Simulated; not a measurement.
The system is ZnSe (Stilleite).

```
Se Zn
1.0
     0.00000    2.83380    2.83380
     2.83380    0.00000    2.83380
     2.83380    2.83380    0.00000
Se Zn
1 1
Direct
  0.75000 0.75000 0.75000
  0.00000 0.00000 0.00000
```

Program: an electronic-structure code. Alike in all runs: potentials or basis all-electron LAPW, scalar-relativistic; no spin polarisation; cell as given.

Task: Order these runs on this cell by their pressure, lowest first.
A. level LDA; k mesh 8 × 8 × 8; cutoff (eV) 311; smearing gaussian 0.1 eV; basis error allowed 0.001 eV/atom
B. level PBE; k mesh 5 × 5 × 5; cutoff (eV) 262; smearing fermi-dirac 0.02 eV; basis error allowed 0.004 eV/atom
C. level BLYP; k mesh 8 × 8 × 8; cutoff (eV) 311; smearing fermi-dirac 0.05 eV; basis error allowed 0.001 eV/atom
D. level revPBE; k mesh 8 × 8 × 8; cutoff (eV) 311; smearing fermi-dirac 0.05 eV; basis error allowed 0.001 eV/atom
E. level r2SCAN; k mesh 8 × 8 × 8; cutoff (eV) 311; smearing fermi-dirac 0.05 eV; basis error allowed 0.001 eV/atom

Result: A (-3.4 GPa), E (0.0 GPa), B (2.2 GPa), D (3.8 GPa), C (5.5 GPa).

Not every run made on this cell is shown here.

Wall-clock times with 2 atoms in the input: PBE single point, 4.9 s; BLYP band structure, 16 s; LDA single point, 17 s; revPBE band structure, 19 s; r2SCAN band structure, 43 s. They ran on one thread of various Arm Neoverse and Intel Xeon processors. Each time covers all that its run computed. The hosts were shared, so the times are rough. The program was a development build.
